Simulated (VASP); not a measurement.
The system is Cu2WSe4.

```
W Se Cu
1.0
    -2.78005    2.78005    5.60676
     2.78005   -2.78005    5.60676
     2.78005    2.78005   -5.60676
W Se Cu
1 4 2
Direct
  0.00000 0.00000 0.00000
  0.11713 0.11713 0.48446
  0.63267 0.63267 0.51554
  0.36733 0.88287 0.00000
  0.88287 0.36733 0.00000
  0.50000 0.00000 0.50000
  0.00000 0.50000 0.50000
```

The cell comes from a database or a generator and needn't be the stable form of this composition.

```yaml
Program: VASP 6.6.1
Task: single point
Functional: PBE
Potentials_or_basis: VASP PAW PBE potentials, release 64 (W_sv, Se, Cu)
Cutoff: 520 eV
k_mesh: 7 × 7 × 7
Occupations: fermi-dirac, width 0.05 eV
Spin: no spin polarisation
```

On this cell: pressure 2.3 GPa; largest force 0.387 eV/Å; band gap on the k mesh 1.37 eV, indirect (least direct gap 1.60 eV).

The same run follows on a disturbed copy (atoms moved at random, drawn with an rms of 0.05 Å):

```xyz
7
Lattice="-2.7801 2.7801 5.6068 2.7801 -2.7801 5.6068 2.7801 2.7801 -5.6068" Properties=species:S:1:pos:R:3 pbc="T T T"
W     0.0430   -0.0030    0.0037
Se    1.3137    1.3698   -1.3987
Se    1.4509    1.4170    4.1678
Se    1.4522   -1.4598    7.0399
Se   -1.4195    1.4533    6.9536
Cu   -0.0345    2.8153    0.0252
Cu    2.8226    0.0000   -0.0227
```

Q: What changes?

A: The energy moves by +11.2 meV/atom; pressure 2.8 GPa; largest force 1.602 eV/Å; band gap on the k mesh 1.37 eV, indirect (least direct gap 1.60 eV).

Forces on the atoms (eV/Å):
```
W   -1.348  0.382 -0.685
Se   0.526  0.269 -0.442
Se   0.065  0.228  0.035
Se  -0.043  0.092  0.172
Se   0.819 -0.760  1.148
Cu  -0.051 -0.310 -0.095
Cu   0.032  0.100 -0.133
```

Stress tensor (GPa, compression positive):
```
 2.81 -0.53  0.20
-0.53  2.78 -1.47
 0.20 -1.47  2.91
```

Caveats: spin-orbit coupling is left out, which moves the levels of the heavy elements; an odd mesh through Γ misses points on the zone boundary, where band edges often lie.

Of two timed runs behind this (PBE single point; inputs of 7 atoms), the shorter took 7 min of wall time and the longer 30 min, on one MPI rank of AMD EPYC 9R14 (Zen 4). Launch command: `mpirun -np 1 vasp_std > vasp.out`. The hosts were shared with other jobs, which can slow a run.
